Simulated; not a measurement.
HfSiSe:

```xyz
6
Lattice="3.6300 0.0000 0.0000 0.0000 3.6300 0.0000 0.0000 0.0000 8.3200" Properties=species:S:1:pos:R:3 pbc="T T T"
Hf    1.8150    0.0000    6.1651
Hf    0.0000    1.8150    2.1549
Se    1.8150    0.0000    3.2032
Se    0.0000    1.8150    5.1168
Si    1.8150    1.8150    0.0000
Si    0.0000    0.0000    0.0000
```

| Quantity | Value |
| --- | --- |
| Program | unnamed code |
| Task | relaxation of cell and atoms |
| Functional | PBE |
| Potentials or basis | built-in PAW |
| Cutoff | 420 eV (not typed: the program's choice for these potentials) |
| k mesh | 7 × 7 × 4 |
| Occupations | fermi-dirac, width 0.05 eV |
| Spin | no spin polarisation |

At the start: volume 18.27 Å³/atom.

Where does the relaxation end?

It ends after 7 steps and the volume is 18.31 Å³/atom (+0.2 %); space group P4/nmm (No. 129, to 0.05 Å).

The path:
```tsv
step	energy change (eV)	largest force (eV/Å)	volume (Å³)
1	0.0000	0.3791	109.63
2	-0.0330	0.0534	109.91
3	-0.0344	0.0110	109.77
4	-0.0350	0.0694	109.81
5	-0.0356	0.0149	109.77
6	-0.0356	0.0059	109.88
7	-0.0357	0.0059	109.88
```

Final structure:
```
Hf Se Si
1.0
     3.61341    0.00000    0.00000
     0.00000    3.61341    0.00000
     0.00000    0.00000    8.41581
Hf Se Si
2 2 2
Direct
  0.50000 0.00000 0.74743
  0.00000 0.50000 0.25257
  0.50000 0.00000 0.37680
  0.00000 0.50000 0.62320
  0.50000 0.50000 0.00000
  0.00000 0.00000 0.00000
```

Caveat: the plane-wave basis is chosen anew once the cell has moved, so the energies of steps on either side of that aren't comparable.

Run time: the PBE cell relaxation behind this (6 atoms in its input) took 54 s on 2 threads of Intel Xeon 6975P-C (Granite Rapids), with a peak memory of 0.57 GiB. Command: `dft run input.yaml --threads 2 --pin off --max-ram 5632MiB --backend cpu --events-out ev --progress --plain --runs-dir out`. The host was shared, and the program was a development build.
